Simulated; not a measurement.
Runs of the program on Tl. Symmetry: P6_3/mmc, No. 194, hexagonal system. The conventional cell has a = 3.509 Å, b = 3.509 Å, c = 11.266 Å, α = 90.00°, β = 90.00°, γ = 120.00°. Around Tl (site symmetry -6m2) lie 12 Tl at 3.47 to 3.51 Å. Around Tl (site symmetry -3m) lie 12 Tl at 3.47 to 3.51 Å.

| task | level | cutoff (eV) | basis error allowed | pressure (GPa) |
| --- | --- | --- | --- | --- |
| band structure | LDA | 147 | 0.002 eV/atom | -3.3 |
| single point | PBEsol | 160 | 0.001 eV/atom | -1.7 |
| band structure | r2SCAN | 147 | 0.002 eV/atom | -0.1 |
| band structure | PBE | 147 | 0.002 eV/atom | (a) |
| band structure | PBEsol | 147 | 0.002 eV/atom | -1.7 |

Alike in all rows: potentials or basis all-electron LAPW, scalar-relativistic; no spin polarisation; cell as given; k mesh 9 × 9 × 3; smearing fermi-dirac 0.05 eV.

Question: Fill in the values left out.

Answer: (a) 1.2.

Not every run made on this cell is shown here.

Time and hardware: 5 timed runs behind this (inputs of 4 atoms) took 21 to 29 s of wall time each (median 25 s), on 2 threads of AMD EPYC 7R13 (Zen 3) or Arm Neoverse V1. The hosts were shared, and the program was a development build.
